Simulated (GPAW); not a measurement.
Crystal: TiTeSe.

```
Te Se Ti
1.0
     3.68513    0.00000    0.00000
    -1.84256    3.19141    0.00000
     0.00000    0.00000    6.63475
Te Se Ti
1 1 1
Direct
  0.66667 0.33333 0.25167
  0.33333 0.66667 0.76962
  0.00000 0.00000 0.97872
```

The cell comes from a database or a generator and needn't be the stable form of this composition.

Base run:

| Quantity | Value |
| --- | --- |
| Program | GPAW 26.7.0 |
| Functional | LDA |
| Potentials or basis | the program's PAW data sets (release 1.2.1) made for this functional |
| Cutoff | 450 eV |
| Basis | pw |
| k mesh | 7 × 7 × 4 |
| Occupations | fermi-dirac, width 0.05 eV |
| Spin | no spin polarisation |

Its results: band gap on the k mesh none (metal or under the smearing width); pressure -4.8 GPa; largest force 0.292 eV/Å.

The run is repeated on the same cell with these changes: functional from LDA to PBEsol; potentials or basis from the program's PAW data sets (release 1.2.1) made for this functional to PAW data sets generated in the run's folder for this functional. What comes out?

Band gap on the k mesh none (metal or under the smearing width); pressure -2.8 GPa; largest force 0.073 eV/Å.

Caveats: the cutoff is short for stress and forces, so pressures can be off by a GPa or more; this functional lacks dispersion, which binds the layers, so the pressure and a relaxed spacing across them are unreliable (some runs).

Wall-clock times with 3 atoms in the input: LDA single point, 9.2 s on one thread of AMD EPYC 9R45 (Zen 5); PBEsol single point, 22 s on one thread of Arm Neoverse V2. The times give a sense of scale, and aren't a controlled comparison. The hosts were shared, so the times are rough.
